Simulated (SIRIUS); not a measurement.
**CrB2 in SIRIUS: the effect of Hubbard term**

CrB2:

```xyz
3
Lattice="2.9700 0.0000 0.0000 -1.4850 2.5721 0.0000 0.0000 0.0000 3.0700" Properties=species:S:1:pos:R:3 pbc="T T T"
Cr    0.0000    0.0000    0.0000
B     1.4850    0.8574    1.5350
B     0.0000    1.7147    1.5350
```

Alike in all runs:

* Program: SIRIUS 7.12.0
* Task: single point
* Functional: PBEsol
* Potentials or basis: PseudoDojo 0.4.1 PBE standard (scalar relativistic)
* Cutoff: 1280 eV
* Density cutoff: 5121 eV
* k mesh: 7 × 7 × 6
* Occupations: fermi-dirac, width 0.05 eV
* Spin: collinear spin, ferromagnetic start
* Starting moments: [3.0, 0.0, 0.0] μB
* Libxc names: ["XC_GGA_X_PBE_SOL", "XC_GGA_C_PBE_SOL"]
* Energy tol: 1e-08 Ha
* Density tol: 1e-06
* Mixer: anderson
* Mixing beta: 0.5
* Max scf: 100

Question: One run gave: pressure 38.2 GPa; moment 3.28 μB. Which Hubbard term did it use?
A. Cr d U = 6 eV
B. none
C. Cr d U = 2 eV
D. Cr d U = 4 eV
E. Cr d U = 8 eV

Answer: E.

```csv
Hubbard term,pressure (GPa),moment (μB)
none,-9.7,1.30
Cr d U = 2 eV,2.6,2.20
Cr d U = 4 eV,13.0,2.58
Cr d U = 6 eV,27.1,3.03
Cr d U = 8 eV,38.2,3.28
```

Caveats: the potentials were made for another functional, which shifts forces and pressure; a cell with one magnetic atom can't hold antiferromagnetic order, which such compounds often take; the U is typed as a test and isn't derived for this compound (some runs); the pressure on the cell as given is tens of GPa (some runs).

Wall times with 3 atoms in the input: PBEsol single point, 2.2 min; PBEsol+U single point (4 runs), 2.6 to 3.1 min each. They ran on one thread of Intel Xeon at 2.5 GHz (Skylake/Cascade Lake). Each time covers all that its run computed. The hosts were shared, so the times are rough.
